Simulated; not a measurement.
Varying the input for K

All trials start from this input:

```yaml
crystal:
  lattice:
    - [2.43796235, -4.04761045, 0.0]
    - [2.43796235, 4.04761045, 0.0]
    - [0.0, 0.0, 7.81179801]
  atoms:
    - { symbol: K, position: [0.82061302, 0.17938698, 0.25] }
    - { symbol: K, position: [0.17938698, 0.82061302, 0.75] }
basis:
  ecutwfc: 420
kpoints:
  mp_grid: { grid: [4, 4, 2] }
hamiltonian:
  xc: pbe
scf:
  occupations: { method: gaussian, width: 0.1 }
output:
  forces: true
  stress: true
  eigenvalues: true
```

Command:

```bash
dft run input.yaml --threads 1 --pin off --max-ram 1331MiB --backend cpu --events-out ev --progress --plain --runs-dir out
```

The run converges in 6 SCF iterations on 14 irreducible k-points: pressure -0.11 GPa, largest force 0.004 eV/Å, no gap.

Settings here are deliberately varied, not converged. Each trial's input is given as a difference from the reference's; energies are extrapolated to zero smearing where there is one, and pressure is positive in compression.

Trial 1:

```diff
 hamiltonian:
-  xc: pbe
+  xc: blyp
```

How does this run end?

The run converges in 8 SCF iterations on 14 irreducible k-points: pressure -0.01 GPa, largest force 0.006 eV/Å, no gap. Forces of BLYP on these PAW sets can be off by 10 %.

Trial 2:

```diff
 scf:
+  n_extra_bands: 0
+  mixing: { ndim: 6 }
+  initial_density: { chi_scale: 0, normalization: atom }
+  max_iter: 86
+accuracy: medium
```

How does this run end?

The program refuses the input:

```text
Error: inconsistent input (scf.n_extra_bands, scf.occupations.method): n_bands = 9 leaves no empty band above the 9 bands per channel that the deck's 18 electrons occupy, and the occupations search for the Fermi level (a smearing at a finite width, or tetrahedra): a level found among occupied bands alone can fill a metal as an insulator …
```

Next try, with these keys changed back:

```diff
 scf:
-  n_extra_bands: 0
```

The run converges in 7 SCF iterations on 14 irreducible k-points: the reference's energy to 0.01 meV per atom, pressure -0.11 GPa, largest force 0.004 eV/Å, no gap.

Trial 3 (strained):

```diff
 crystal:
   lattice:
-    - [2.43796235, -4.04761045, 0.0]
-    - [2.43796235, 4.04761045, 0.0]
-    - [0.0, 0.0, 7.81179801]
+    - [2.2392732628, -3.989479269, 0.0811608488]
+    - [2.5371656866, 4.1689062476, -0.0135098178]
+    - [0.1083848134, -0.0913561389, 7.8755096123]
 output:
+  populations: true
```

What does the program give?

The run converges in 6 SCF iterations on 20 irreducible k-points: energy 1.38 meV per atom above the reference, pressure -0.09 GPa, largest force 0.016 eV/Å, no gap.

Trial 4:

```diff
 kpoints:
-  mp_grid: { grid: [4, 4, 2] }
+  mp_grid: { kspacing: 0.72 }
 hamiltonian:
-  xc: pbe
+  xc: revpbe
 scf:
+  mixing: { preconditioner: none }
+  initial_density: { chi_scale: 0, normalization: atom }
+  eigensolver: { mixed_precision: false }
+  max_iter: 89
```

What happens?

The run converges in 6 SCF iterations on 8 irreducible k-points: pressure 0.10 GPa, no gap.

Trial 5 (volume scaled):

```diff
 crystal:
   lattice:
-    - [2.43796235, -4.04761045, 0.0]
-    - [2.43796235, 4.04761045, 0.0]
-    - [0.0, 0.0, 7.81179801]
+    - [2.7273215222, -4.5280170523, 0.0]
+    - [2.7273215222, 4.5280170523, 0.0]
+    - [0.0, 0.0, 8.7389720516]
 hamiltonian:
+  dispersion: d3bj
 scf:
-  occupations: { method: gaussian, width: 0.1 }
+  occupations: { method: gaussian, width: 0.19 }
```

What happens?

The run converges in 6 SCF iterations on 14 irreducible k-points: pressure -0.77 GPa, largest force 0.004 eV/Å, no gap.

Trial 6:

```diff
 basis:
+  xc_grid: 1
 hamiltonian:
+  dispersion: vdw-df
 scf:
-  occupations: { method: gaussian, width: 0.1 }
+  occupations: { method: fermi_dirac, width: "1000 K" }
+  n_extra_bands: 0
+  max_iter: 51
```

What does the program give?

The program refuses the input:

```text
Error: YAML parse error: error: line 16 column 15: hamiltonian.dispersion: `vdw-df` is not `none`, `rvv10`, `d3bj`, `d3bjatm`, `d4` or a map `{method: …, s8: …, a1: …, a2_bohr: …}` (numbers without units, a2 in bohr) or `{method: …, functional: …}`
```

Next try, with these keys changed back:

```diff
 hamiltonian:
-  dispersion: vdw-df
```

The program refuses the input:

```text
Error: inconsistent input (scf.n_extra_bands, scf.occupations.method): n_bands = 9 leaves no empty band above the 9 bands per channel that the deck's 18 electrons occupy, and the occupations search for the Fermi level (a smearing at a finite width, or tetrahedra): a level found among occupied bands alone can fill a metal as an insulator …
```

Next try, with these keys changed back:

```diff
 scf:
-  n_extra_bands: 0
```

The run converges in 6 SCF iterations on 14 irreducible k-points: energy 3.83 meV per atom below the reference, pressure -0.11 GPa, largest force 0.003 eV/Å, no gap.